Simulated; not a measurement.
## Be2BH3O5 — O-17 NMR of the central transition

Cell: a computed structure from the Materials Project (it need not be an observed phase), atoms as given.

Space group Cc (No. 9); a = 7.7457, b = 4.4278, c = 10.8068 Å, β = 92.03°.

```
site  Wyckoff  site symmetry       x       y       z
 Be1       4a              1  0.6701  0.0011  0.8052
 Be3       4a              1  0.3302  0.9996  0.7013
   B       4a              1  0.5001  0.5002  0.7510
  H7       4a              1  0.5672  0.0006  0.9898
  H9       4a              1  0.2665  0.8077  0.5079
 H10       4a              1  0.2660  0.1906  0.5077
 O13       4a              1  0.6828  0.0042  0.9554
 O15       4a              1  0.1542  0.1540  0.7512
 O16       4a              1  0.4995  0.1885  0.7507
 O17       4a              1  0.3457  0.6543  0.7508
 O21       4a              1  0.3220  0.9987  0.5467
```

One atom of each set is listed; the run and its k-mesh use a cell of 22 atoms with edges of 4.46, 4.46, 10.81 Å.

Method: Kohn–Sham DFT, r2SCAN, plane waves and PAW, scalar-relativistic, 500 eV cutoff, Γ-centred 6×6×3 k-points, Fermi–Dirac smearing 0.02 eV.

O-17 has I = 5/2 and Q = -25.58 mb (Pyykkö 2018); at 21.1 T its Larmor frequency is ν₀ = 121.8 MHz. Only the quadrupole interaction is simulated: positions count from each site's isotropic chemical shift, and J coupling is left out, as are shift anisotropy and dipolar coupling, which fast spinning averages.

Problem. Give C_Q, η, the quadrupolar product P_Q = |C_Q|(1 + η²/3)^½, the second-order isotropic shift and the breadth of the pattern (fast magic-angle spinning) for each O site.

Solution. 

```tsv
site	first shell	C_Q (MHz)	η	P_Q (MHz)	δ_QIS (ppm)	breadth (kHz)
O13	1 H at 0.98 Å, 1 Be at 1.62 Å; also 2 H at 1.59–1.62 Å	-6.86	0.07	6.87	-19.1	5.09
O15	1 B at 1.37 Å, 2 Be at 1.63–1.65 Å	-3.88	0.69	4.17	-7.03	1.97
O16	1 B at 1.38 Å, 2 Be at 1.63–1.65 Å	-3.69	0.76	4.03	-6.56	1.82
O17	1 B at 1.38 Å, 2 Be at 1.62–1.65 Å	-3.83	0.77	4.19	-7.10	1.97
O21	2 H at 1.03–1.04 Å, 1 Be at 1.67 Å; also 1 H at 2.02 Å	6.61	0.75	7.20	-21.0	5.83
```

δ_QIS = −(ν_Q²/30ν₀²)[I(I+1) − 3/4](1 + η²/3) × 10⁶ ppm with ν_Q = 3|C_Q|/[2I(2I−1)]; it falls as 1/B₀² in ppm, and the breadth as 1/B₀ in kHz.

At O13 V_zz points along the shorter of its two bonds, to H (within 4°). At O15 V_zz points along its shortest bond, to B (within 2°).

The largest force is 0.5 eV/Å, so the atoms aren't at the calculated equilibrium and relaxing them would move these values.

The run behind this (22 atoms in its input) took 1.8 min on one thread of Arm Neoverse V2. Command: `dft run input.yaml --threads 1 --pin off --max-ram 2560MiB --backend cpu --events-out ev --progress --plain --runs-dir out`. The host was shared, so the time is rough. The program was a development build.
